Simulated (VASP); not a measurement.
Crystal: CuO (Tenorite).

```
CELL_PARAMETERS angstrom
2.34465 -1.71340 0.00000
2.34465 1.71340 0.00000
-0.86055 0.00000 5.05944
ATOMIC_POSITIONS crystal
Cu 0.49680 0.00320 0.50000
Cu 0.00320 0.49680 0.00000
O 0.40560 0.57140 0.75370
O 0.57140 0.40560 0.25370
```

```yaml
Program: VASP 6.6.1
Task: relaxation of cell and atoms
Functional: PBE
Potentials_or_basis: VASP PAW PBE potentials, release 64 (Cu, O)
Cutoff: 580 eV
k_mesh: 10 × 10 × 5
Occupations: fermi-dirac, width 0.05 eV
Spin: no spin polarisation
```

At the start: pressure 6.4 GPa; volume 10.16 Å³/atom.

**Question.** How do energy, volume and symmetry change on relaxing?

**Answer.** Over 28 steps the energy falls by 57.5 meV/atom and the volume is 11.18 Å³/atom (+10.0 %); space group Cccm (No. 66, to 0.05 Å).

Step by step:
```
step  energy change (eV)  largest force (eV/Å)  pressure (GPa)  volume (Å³)
   1              0.0000                0.7889            6.36        40.65
   2             -0.0656                0.3320           -3.56        43.07
   3             -0.0739                0.3072           -1.40        42.41
   4             -0.0905                0.2237            0.51        42.16
   5             -0.0941                0.2325            1.92        41.97
   6             -0.1074                0.2055            1.47        42.29
   7             -0.1369                0.1260            0.40        43.21
   8             -0.1433                0.1672           -1.45        44.97
   9             -0.1496                0.0997           -0.56        44.19
  10             -0.1718                0.0379           -0.74        44.42
  11             -0.2019                0.2042           -0.91        44.86
  12             -0.1750                0.6520           -1.72        45.36
  13             -0.2077                0.2823           -1.00        45.02
  14             -0.2225                0.1007            0.41        44.56
  15             -0.2225                0.0954            0.34        44.57
  16             -0.2245                0.0655           -0.29        44.71
  17             -0.2246                0.0583           -0.40        44.74
  18             -0.2257                0.0400            0.34        44.54
  19             -0.2257                0.0404            0.33        44.53
  20             -0.2271                0.0321            0.27        44.59
  21             -0.2292                0.0424           -0.16        44.78
  22             -0.2293                0.0509           -0.17        44.82
  23             -0.2297                0.0408            0.25        44.68
  24             -0.2298                0.0282            0.16        44.72
  25             -0.2299                0.0151           -0.37        44.80
  26             -0.2299                0.0161           -0.18        44.77
  27             -0.2298                0.0309            0.34        44.63
  28             -0.2300                0.0049            0.00        44.72
```

Final structure:
```xyz
4
Lattice="2.1435 -2.0122 0.1680 2.1435 2.0122 0.1680 -0.4182 0.0000 5.1518" Properties=species:S:1:pos:R:3 pbc="T T T"
Cu    2.9806    1.0063    2.8354
Cu    3.1898   -1.0063    0.2595
O     1.8043    0.0039    4.0394
O     2.0135   -0.0039    1.4635
```

Caveat: the volume moved by +10 % from the deposited cell, more than functionals usually miss; the run has no spin polarisation.

Time and hardware: the PBE cell relaxation behind this (4 atoms in its input) took 12 min of wall time on one MPI rank of Intel Xeon 6975P-C (Granite Rapids). Launch command: `mpirun -np 1 vasp_std > vasp.out`. The host was shared with other jobs, which can slow a run.
